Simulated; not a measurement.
CaB2H4O6, one structure, two calculations

Cell: a Materials Project structure (computed, not necessarily an observed phase), taken as it stands.

```
CELL_PARAMETERS angstrom
5.06731 -4.88431 0.00000
5.06731 4.88431 0.00000
-0.08193 0.00000 4.42683
ATOMIC_POSITIONS crystal
Ca 0.20784 0.79216 0.25000
Ca 0.79216 0.20784 0.75000
B 0.85869 0.72346 0.68893
B 0.27654 0.14130 0.81107
B 0.14130 0.27654 0.31107
B 0.72346 0.85869 0.18893
H 0.36030 0.40933 0.12958
H 0.59067 0.63970 0.37042
H 0.63970 0.59067 0.87042
H 0.40933 0.36030 0.62958
H 0.52220 0.07151 0.28382
H 0.92849 0.47780 0.21618
H 0.47780 0.92849 0.71618
H 0.07151 0.52220 0.78382
O 0.88142 0.78383 0.37585
O 0.21617 0.11858 0.12415
O 0.11858 0.21617 0.62415
O 0.78383 0.88142 0.87585
O 0.72497 0.55900 0.69838
O 0.44100 0.27503 0.80162
O 0.27503 0.44100 0.30162
O 0.55900 0.72497 0.19838
O 0.05340 0.66049 0.79833
O 0.33951 0.94660 0.70167
O 0.94660 0.33951 0.20167
O 0.66049 0.05340 0.29833
```

Sites (sets of like atoms) are named by element and the number of their first atom in this list.

First run. The numbers come from a DFT calculation (PBE, plane waves and PAW, scalar-relativistic, 420 eV cutoff, Γ-centred 3×3×5 k-points, Fermi–Dirac smearing 0.02 eV).

| site | atom | V_zz (10²¹ V/m²) | η |
| --- | --- | --- | --- |
| Ca | 1 | -2.15 | 0.83 |
| B | 3 | 0.34 | 0.77 |
| H7 | 7 | 3.15 | 0.09 |
| H11 | 11 | 3.85 | 0.09 |
| O15 | 15 | 8.67 | 0.65 |
| O19 | 19 | 9.98 | 0.86 |
| O23 | 23 | 12.39 | 0.78 |

Second run. The same atoms and settings, except that the functional is r2SCAN and the cutoff is 500 eV.

(1) What does the second run give?

## Answers

(1) 

| site | atom | V_zz | η | change of V_zz |
| --- | --- | --- | --- | --- |
| Ca | 1 | -2.17 | 0.89 | -0.02 |
| B | 3 | 0.35 | 0.81 | +0.01 |
| H7 | 7 | 3.06 | 0.09 | -0.09 |
| H11 | 11 | 3.77 | 0.09 | -0.08 |
| O15 | 15 | 8.68 | 0.63 | +0.01 |
| O19 | 19 | 10.36 | 0.84 | +0.38 |
| O23 | 23 | 12.83 | 0.77 | +0.44 |

The largest change of V_zz is on O23, from 12.39 to 12.83. In per cent, |V_zz| changes by +1 on Ca, -3 to -2 on H, 0 to +4 on O (all sites that start above 0.5).

For the second run: At this cell the principal stresses reach 6 GPa in size with r2SCAN, which can matter for small gradients. The largest force is 0.5 eV/Å, so the atoms aren't at the calculated equilibrium and relaxing them would move these values.

Of two timed runs behind this (inputs of 26 atoms), the shorter needed 30 s of wall time and the longer 71 s, on one thread of Arm Neoverse V1. Launch command: `dft run input.yaml --threads 1 --pin off --max-ram 2560MiB --backend cpu --events-out ev --progress --plain --runs-dir out`. The hosts were shared, so the times are rough. The program was a development build.
